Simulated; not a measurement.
# BiTe: what changed settings do

The reference input for the program (plane-wave DFT with PAW):

```yaml
crystal:
  lattice:
    - [2.4227077728, 1.3987509848, 3.3172919545]
    - [-2.4227077728, 1.3987509848, 3.3172919545]
    - [0.0, -2.7975019696, 3.3172919545]
  atoms:
    - { symbol: Bi, position: [0.5, 0.5, 0.5] }
    - { symbol: Te, position: [0.0, 0.0, 0.0] }
basis:
  ecutwfc: 420
kpoints:
  mp_grid: { grid: [6, 6, 6] }
hamiltonian:
  xc: pbe
scf:
  occupations: { method: gaussian, width: 0.1 }
output:
  forces: true
  stress: true
  eigenvalues: true
```

Command:

```bash
dft run input.yaml --threads 1 --pin off --max-ram 1331MiB --backend cpu --events-out ev --progress --plain --runs-dir out
```

The run converges in 6 SCF iterations on 32 irreducible k-points: pressure -0.07 GPa, no gap.

Settings here are deliberately varied, not converged. Each trial's input is given as a difference from the reference's; energies are extrapolated to zero smearing where there is one, and pressure is positive in compression. Charged cells sit in a uniform background, and their pressures hang on that convention.

Trial 1:

```diff
 basis:
-  ecutwfc: 420
+  ecutwfc: "0.4 keV"
 scf:
+  eigensolver: { mixed_precision: false }
+  max_iter: 50
```

How does this run end?

The program refuses the input:

```text
Error: YAML parse error: error: line 10 column 12: unknown unit factor `keV`
```

Next try, with these keys changed back:

```diff
 basis:
-  ecutwfc: "0.4 keV"
+  ecutwfc: 420
```

The run converges in 6 SCF iterations on 32 irreducible k-points: the reference's energy to 0.01 meV per atom, pressure -0.07 GPa, no gap.

Trial 2:

```diff
 basis:
-  ecutwfc: 420
+  ecutwfc: 430
+  xc_grid: 4
 kpoints:
-  mp_grid: { grid: [6, 6, 6] }
+  mp_grid: { kspacing: 0.49 }
 scf:
-  occupations: { method: gaussian, width: 0.1 }
+  occupations: { method: cold, width: "0.005 Ry" }
+  convergence: { dr2_threshold: 0 }
+  max_iter: 74
```

What does the program give?

The program refuses the input:

```text
Error: invalid value for `scf.convergence.dr2_threshold`: must be finite and > 0; got 0 eV
```

Next try, with these keys changed back:

```diff
 scf:
-  convergence: { dr2_threshold: 0 }
```

The run converges in 7 SCF iterations on 13 irreducible k-points: energy 15.0 meV per atom below the reference, pressure -0.02 GPa, no gap.

Trial 3 (volume scaled):

```diff
 crystal:
   lattice:
-    - [2.4227077728, 1.3987509848, 3.3172919545]
-    - [-2.4227077728, 1.3987509848, 3.3172919545]
-    - [0.0, -2.7975019696, 3.3172919545]
+    - [2.2994452366, 1.3275853263, 3.1485147605]
+    - [-2.2994452366, 1.3275853263, 3.1485147605]
+    - [0.0, -2.6551706526, 3.1485147605]
 kpoints:
-  mp_grid: { grid: [6, 6, 6] }
+  mp_grid: { kspacing: 0.43 }
 scf:
-  occupations: { method: gaussian, width: 0.1 }
+  occupations: { method: cold, width: 0.013 }
```

What does the program give?

The run converges in 7 SCF iterations on 13 irreducible k-points: energy 131 meV per atom above the reference, pressure 11.08 GPa, no gap.

Trial 4:

```diff
 scf:
-  occupations: { method: gaussian, width: 0.1 }
+  occupations: { method: fermi_dirac, width: "0.005 Ry" }
 output:
+  dos: { method: smearing }
```

What happens?

The run converges in 6 SCF iterations on 32 irreducible k-points: energy 0.07 meV per atom above the reference, pressure -0.05 GPa, no gap.

Trial 5:

```diff
+total_charge: -0.5
 hamiltonian:
-  xc: pbe
+  xc: pbesol
 output:
-  forces: true
-  stress: true
+  forces: false
+  stress: false
```

How does this run end?

The run converges in 8 SCF iterations on 32 irreducible k-points: no gap.

Trial 6 (one atom moved):

```diff
 crystal:
   atoms:
-    - { symbol: Te, position: [0.0, 0.0, 0.0] }
+    - { symbol: Te, position: [0.0200967137, 0.0200967137, 0.0200967137] }
-basis:
-  ecutwfc: 420
+basis: {}
 kpoints:
-  mp_grid: { grid: [6, 6, 6] }
+  mp_grid: { grid: [1, 1, 4], shift: [0.5, 0.5, 0.5] }
```

What does the program give?

The run converges in 7 SCF iterations on 2 irreducible k-points: energy 1.42 eV per atom below the reference, pressure -8.89 GPa, largest force 0.697 eV/Å, no gap. It warns that the mesh lowers the symmetry.

Trial 7:

```diff
-basis:
-  ecutwfc: 420
+basis: {}
 hamiltonian:
+  pseudopotentials: { kind: nc }
```

What does the program give?

The run converges in 7 SCF iterations on 32 irreducible k-points: at 1120 eV, the cutoff that these potentials take when none is typed, pressure -0.03 GPa, no gap.

Trial 8:

```diff
 hamiltonian:
-  xc: pbe
+  xc: lda
 scf:
-  occupations: { method: gaussian, width: 0.1 }
+  occupations: { method: fermi_dirac, width: "3000 K" }
```

What does the program give?

The run converges in 7 SCF iterations on 32 irreducible k-points: pressure -3.24 GPa, no gap.

Wall-clock times with 2 atoms in the input, where recorded: PBEsol single point, 4.9 s; PBE single point (7 runs), 2.2 to 29 s each; LDA single point, 6.1 s. They ran on one thread (processor not recorded). This isn't a like-for-like benchmark. The program was a development build.
